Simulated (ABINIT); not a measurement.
Set up this calculation in ABINIT 10.8.3 (patched build), as the native input.

```
Task                : single point
Functional          : PBE
Potentials or basis : JTH PAW PBE v2.0
Cutoff              : 626 eV
k mesh              : 6 × 6 × 5
Occupations         : fermi-dirac, width 0.05 eV
Spin                : no spin polarisation
Fine-grid cutoff    : 1224.51 eV
```

SiO2:

```
Si O
1.0
     4.91656    0.00000    0.00000
    -2.45828    4.25786    0.00000
     0.00000    0.00000    5.43163
Si O
3 6
Cartesian
  2.2732 0.0035 3.5760
  1.3486 2.2648 0.0472
  -1.1602 1.9657 1.7911
  3.2293 0.6210 2.4692
  2.8115 2.4870 0.6761
  1.3606 1.0984 4.2637
  0.3253 1.7765 1.1695
  0.7752 3.6944 4.7693
  -1.0632 3.1614 3.0314
```

The cell comes from a database or a generator and needn't be the stable form of this composition.

The cell isn't the ideal one: atoms moved at random, drawn with an rms of 0.05 Å.

These files were run (other wordings do the same):

run.abi

```
# Pseudopotentials
pp_dirpath "./"
pseudos "Si.GGA_PBE-JTH.xml, O.GGA_PBE-JTH.xml"

# Structure
acell 9.2909477319 9.2909477319 10.2642841343
rprim
     1.0000000000     0.0000000000     0.0000000000
    -0.5000000000     0.8660254038     0.0000000000
     0.0000000000     0.0000000000     1.0000000000
ntypat 2
znucl 14 8
natom 9
typat 1 1 1 2 2 2 2 2 2
xred
     0.4627540000     0.0008120000     0.6583750000
     0.5402600000     0.5319190000     0.0086960000
    -0.0051430000     0.4616750000     0.3297460000
     0.7297350000     0.1458430000     0.4545920000
     0.8638790000     0.5840900000     0.1244800000
     0.4057170000     0.2579620000     0.7849780000
     0.2747730000     0.4172180000     0.2153150000
     0.5914970000     0.8676640000     0.8780690000
     0.1550020000     0.7424920000     0.5580960000
chkprim 0
chksymtnons 0
tolsym 1.0e-6

# Plane-wave basis
ecut 23.0
pawecutdg 45.0
pawxcdev 0
pawovlp 30

# k points
kptopt 1
ngkpt 6 6 5
nshiftk 1
shiftk 0.0 0.0 0.0

# Exchange and correlation
ixc 11

# Bands and occupations
nband 30
occopt 3
tsmear 0.05 eV

# SCF cycle
nstep 100
tolvrs 1.0e-9

# Output
iomode 3
prtwf 0
prtden 0
prteig 0
prtebands 0
```

Potentials or basis: JTH PAW PBE v2.0.

Run with:

```sh
$ abinit run.abi > log 2>&1
```

Results of the run:

| Property | Result |
| --- | --- |
| Pressure | 5.3 GPa |
| Largest force | 6.491 eV/Å |
| Band gap on the k mesh | 5.59 eV, indirect (least direct gap 5.79 eV) |

Caveat: an odd mesh through Γ misses points on the zone boundary, where band edges often lie; the atomic spheres overlap.

It took 11 min on 1 thread of Arm Neoverse V2, with other jobs on the host, peak memory 0.38 GiB.
